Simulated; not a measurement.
# How much does the functional matter for the cell of Ca$_{3}$BiN?

The starting cell is an entry of the Crystallography Open Database (1992):

```
Ca Bi N
1.0
     4.88840    0.00000    0.00000
     0.00000    4.88840    0.00000
     0.00000    0.00000    4.88840
Ca Bi N
3 1 1
Direct
  0.00000 0.50000 0.50000
  0.50000 0.00000 0.50000
  0.50000 0.50000 0.00000
  0.00000 0.00000 0.00000
  0.50000 0.50000 0.50000
```

Atoms and cell were relaxed at zero pressure with plane-wave PAW DFT (one set of PAW datasets, made under PBE, for all functionals; 420 eV; 6×6×6 Γ-centred mesh, fermi-dirac occupations of width 0.020 eV; no spin polarisation, no spin-orbit coupling, no dispersion correction), keeping the symmetry (Pm-3m, No. 221).

Task: Which functional gives the smallest cell, and how wide is the spread?

Result: The relaxed conventional cells:

```
functional  a (Å)  volume (Å³/atom)  formation energy (eV/atom)
       LDA  4.781             21.85                      -1.252
    PBEsol  4.845             22.75                      -1.109
       PBE  4.912             23.70                      -1.021
 the entry  4.888             23.36                           –
```

LDA gives the smallest volume and PBE the largest, 8.5 % more, the usual order, since LDA overbinds and PBE's gradient terms loosen the lattice. Against the entry's volume: LDA -6.5 %, PBEsol -2.6 %, PBE +1.4 %; PBE comes nearest. The formation energies span 0.23 eV an atom, lowest under LDA.

Caveats: each relaxation keeps the start's symmetry, so a distorted cell may lie lower; computed cells are at 0 K with fixed nuclei, while the entry holds thermal expansion, often some tenths of a per cent in volume and more in soft crystals; no spin-orbit coupling, which moves formation energies of heavy elements; formation energies are at zero smearing against the elements' usual phases under the same functional, gases as free molecules, uncorrected.

Run times: 4 timed runs behind this (inputs of 5 atoms) took 7.8 to 19 s of wall time each, on 2 threads of Intel Xeon Platinum 8488C (Sapphire Rapids). Launch command: `dft run input.yaml --threads 2 --pin off --max-ram 5632MiB --backend cpu --events-out ev --progress --plain --runs-dir out`. The hosts were shared, so the times are rough. The program was a development build.
